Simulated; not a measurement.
Debugging a calculation of AlCu3

Intended: AlCu3, PBE, plane waves and PAW. The input:

```yaml
crystal:
  lattice:
    - [4.1725144, 0.0, 0.0]
    - [0.0, 5.10701746, 0.0]
    - [0.0, 0.0, 4.51171531]
  atoms:
    - { symbol: Al, position: [0.0, 0.0, 0.66111] }
    - { symbol: Al, position: [0.5, 0.5, 0.33889] }
    - { symbol: Cu, position: [0.0, 0.5, 0.66267495] }
    - { symbol: Cu, position: [0.5, 0.0, 0.33732505] }
    - { symbol: Cu, position: [0.0, 0.25094031, 0.16006468] }
    - { symbol: Cu, position: [0.0, 0.74905969, 0.16006468] }
    - { symbol: Cu, position: [0.5, 0.24905969, 0.83993532] }
    - { symbol: Cu, position: [0.5, 0.75094031, 0.83993532] }
basis:
  ecutwfc: 420
kpoints:
  mp_grid: { grid: [8, 8, 8] }
hamiltonian:
  xc: hse
scf:
  occupations: { method: gaussian, width: 0.1 }
output:
  forces: true
  stress: true
  eigenvalues: true
```

Command:

```bash
dft run input.yaml --threads 2 --pin off --max-ram 5120MiB --backend cpu --events-out ev --progress --plain --runs-dir out
```

From the log:

```text
Error: YAML parse error: error: line 20 column 7: hamiltonian.xc: unknown variant `hse`, expected one of `lda`, `lda-pw`, `pw92`, `pbe`, `pbesol`, `rpbe`, `revpbe`, `blyp`, `pbe0`, `revpbe0`, `b3lyp`, `b3lyp5`, `hse06`, `wpbeh`, `hiss`, `lc_wpbe`, `cam_b3lyp`, `hf`, `r2scan`, `r2scanh`, `r2scan0`, `r2scan50`
  --> <input>:20:7
   |
18 |   mp_grid: { grid: [8, 8, 8] }
19 | hamiltonian:
20 |   xc: hse
   |       ^ hamiltonian.xc: unknown variant `hse`, expected one of `lda`, `lda-pw`, `pw92`, `pbe`, `pbesol`, `rpbe`, `revpbe`, `blyp`, `pbe0`, `revpbe0`, `b3lyp`, `b3lyp5`, `hse06`, `wpbeh`, `hiss`, `lc_wpbe`, `cam_b3lyp`, `hf`, `r2scan`, `r2scanh`, `r2scan0`, `r2scan50`
21 | scf:
22 |   occupations: { method: gaussian, width: 0.1 }
   |
```

**Question.** Which fault does the input hold?
A. Starting moments far too small
B. An atom left out of the cell, with fixed occupations
C. A functional's name that the program doesn't know
D. A Hubbard U on a species that isn't in the cell
E. An SCF threshold too tight for the iterations allowed

**Answer.** C. The name isn't in the program's list. The cure is a listed name.

The change to the input:

```diff
 hamiltonian:
-  xc: hse
+  xc: pbe
```

The mended run converges, with no gap, a largest force of 0.060 eV/Å.

The mended run took 44 s on 2 threads of AMD EPYC (Zen 3), on a shared host, peak memory 0.83 GiB.